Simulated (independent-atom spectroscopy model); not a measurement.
Simulated survey. Each area is atoms × Dirac-Hartree-Slater cross section × dipole angular factor (unpolarised light) × TPP-2M mean free path, with flat transmission and tabulated elemental binding energies, so there are no chemical shifts. The TPP-2M gap parameter is set to 0, which shortens the paths if the solid is an insulator. Listed are full shells bound by more than 14 eV, with kinetic energy above 150 eV and area above 1 % of the strongest (a doublet is listed only if both partners pass the cuts on binding and kinetic energy, and then whole if its stronger partner passes 1 %); Auger lines and the 2s levels of N, O and F are left out, and shallow levels are bands in real solids. Conditions: photon energy 1486.7 eV, 60° between source and analyser; density 7.331 g/cm³.

Problem. Every element of the compound shows at least one peak. Which elements are present, and in what ratio?

```
binding energy (eV)  relative intensity
               23.1                 5.6
               23.9                14.6
               24.4                 2.9
               24.9                10.2
               43.8                 3.1
               58.3                12.6
               63.7                 6.5
               83.6                24.3
               97.0                 6.0
              137.1                 7.2
              155.8                29.8
              157.7                20.5
              298.8                38.1
              310.6                19.4
              368.3                78.6
              374.0                54.1
              392.0                15.4
              484.9               100.0
              493.2                68.7
              573.0                53.7
              603.8                26.1
              714.6                54.9
              719.0                17.8
              756.5                25.7
              884.7                16.7
```

In this model the signal per atom, relative to the largest, is 0.381 for the peak at 298.8, 1.00 for the peak at 484.9, 0.786 for the peak at 368.3.

Solution. YAgSn. Assignments: 23.1 Y 4p3/2, 23.9 Sn 4d5/2, 24.4 Y 4p1/2, 24.9 Sn 4d3/2, 43.8 Y 4s, 58.3 Ag 4p3/2, 63.7 Ag 4p1/2, 83.6 Sn 4p, 97.0 Ag 4s, 137.1 Sn 4s, 155.8 Y 3d5/2, 157.7 Y 3d3/2, 298.8 Y 3p3/2, 310.6 Y 3p1/2, 368.3 Ag 3d5/2, 374.0 Ag 3d3/2, 392.0 Y 3s, 484.9 Sn 3d5/2, 493.2 Sn 3d3/2, 573.0 Ag 3p3/2, 603.8 Ag 3p1/2, 714.6 Sn 3p3/2, 719.0 Ag 3s, 756.5 Sn 3p1/2, 884.7 Sn 3s. Intensity over signal per atom gives Y 38.1/0.381 ≈ 100, Sn 100.0/1.00 ≈ 100, Ag 78.6/0.786 ≈ 100, in the ratio 1 : 1 : 1.
